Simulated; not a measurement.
Calculated with an electronic-structure code: Cs2TiCl6, relaxation

The input file (plane waves):

```yaml
crystal:
  lattice:
    - [0.0, 5.08441049, 5.08441049]
    - [5.08441049, 0.0, 5.08441049]
    - [5.08441049, 5.08441049, 0.0]
  atoms:
    - { symbol: Ti, position: [0.0, 0.0, 0.0] }
    - { symbol: Cs, position: [0.25, 0.25, 0.25] }
    - { symbol: Cs, position: [0.75, 0.75, 0.75] }
    - { symbol: Cl, position: [0.77, 0.23, 0.23] }
    - { symbol: Cl, position: [0.23, 0.77, 0.23] }
    - { symbol: Cl, position: [0.23, 0.77, 0.77] }
    - { symbol: Cl, position: [0.77, 0.23, 0.77] }
    - { symbol: Cl, position: [0.23, 0.23, 0.77] }
    - { symbol: Cl, position: [0.77, 0.77, 0.23] }
kpoints:
  mp_grid: { grid: [4, 4, 4], shift: [0, 0, 0] }
magnetization:
  spin_polarized: true
scf:
  occupations: { method: fermi_dirac, width: 0.0447 }
  lower_state_search: "off"
hamiltonian:
  pseudopotentials: { kind: paw }
  xc: pbesol
  hubbard:
    projectors: all-electron-ortho-atomic
    sites: [{ species: Ti, l: d, u: 3.33, j: 0.8 }]
basis:
  ecutwfc: 420
  fft_grid_basis: typed
relax:
  max_steps: 60
  cell: { p_target: 20.0 }
output:
  forces: true
  stress: true
  eigenvalues: true
  bader: true
  populations: true
  elf: true
  write_potential: true
  volumetric_format: npy
  dos:
    e_range: [-12, 8]
    de: 0.05
    projected: { site_lists: { Cl: [Cl], Cs: [Cs], Ti: [Ti] } }
  write_density: true
checkpoint:
  read: saved_state
```

Launch command:

```bash
dft run input.yaml --threads 2 --pin off --max-ram 4096MiB --backend cpu --events-out ev --progress --plain --runs-dir out
```

Origin of the cell: a database entry, scaled a little.

The saved state is a converged single point of the same cell.

Steps («new basis» is an SCF on plane waves selected anew at the same cell):

| step | ΔH (meV/atom) | max force component (eV/Å) | P (GPa) | volume (Å³) | SCF iterations | step was |
| --- | --- | --- | --- | --- | --- | --- |
| 1 | 0.0 | 0.123 | 0.48 | 262.88 | 8 | accepted |
| 2 | -458.4 | 0.799 | 5.42 | 226.29 | 8 | accepted |
| 3 | -776.5 | 0.653 | 12.63 | 192.97 | 8 | accepted |
| 4 | -814.3 | 0.757 | 26.19 | 163.89 | 7 | accepted |
| 5 | -847.0 | 0.097 | 18.84 | 176.51 | 9 | accepted |
| 6 | -848.2 | 0.005 | 20.02 | 174.20 | 6 | accepted |
| 7 | -847.9 | 0.004 | 20.03 | 174.20 | 7 | new basis |

The starting structure.

Space group Fm-3m (No. 225); the run's cell has a = 7.190 Å, b = 7.190 Å, c = 7.190 Å, α = 60.00°, β = 60.00°, γ = 60.00°. Shortest distances: Cl–Ti 2.34 Å, Cl–Cl 3.31 Å.

After:

Space group Fm-3m (No. 225); the run's cell has a = 6.269 Å, b = 6.269 Å, c = 6.269 Å, α = 60.00°, β = 60.00°, γ = 60.00°. Shortest distances: Cl–Ti 2.27 Å, Cl–Cl 3.06 Å, Cl–Cs 3.13 Å.

```xyz
9
Lattice="0.0000 4.4327 4.4327 4.4327 0.0000 4.4327 4.4327 4.4327 0.0000" Properties=species:S:1:pos:R:3 pbc="T T T"
Ti    0.0000    0.0000    0.0000
Cs    2.2164    2.2164    2.2164
Cs    6.6491    6.6491    6.6491
Cl    2.2690    4.4327    4.4327
Cl    4.4327    2.2690    4.4327
Cl    6.5964    4.4327    4.4327
Cl    4.4327    6.5964    4.4327
Cl    4.4327    4.4327    2.2690
Cl    4.4327    4.4327    6.5964
```

| Item | Value |
| --- | --- |
| Enthalpy lowered by | 847.9 meV/atom |
| Volume change | -33.73 % |
| Final pressure | 20.03 GPa |
| Relaxation steps listed | 7 |

Caveats: spin is on but no moment was typed; the relaxation held the start's symmetry, so the end may be a saddle point.

The run took 67 s on 2 threads of Arm Neoverse V1, on a shared host, peak memory 0.73 GiB, from a saved density.
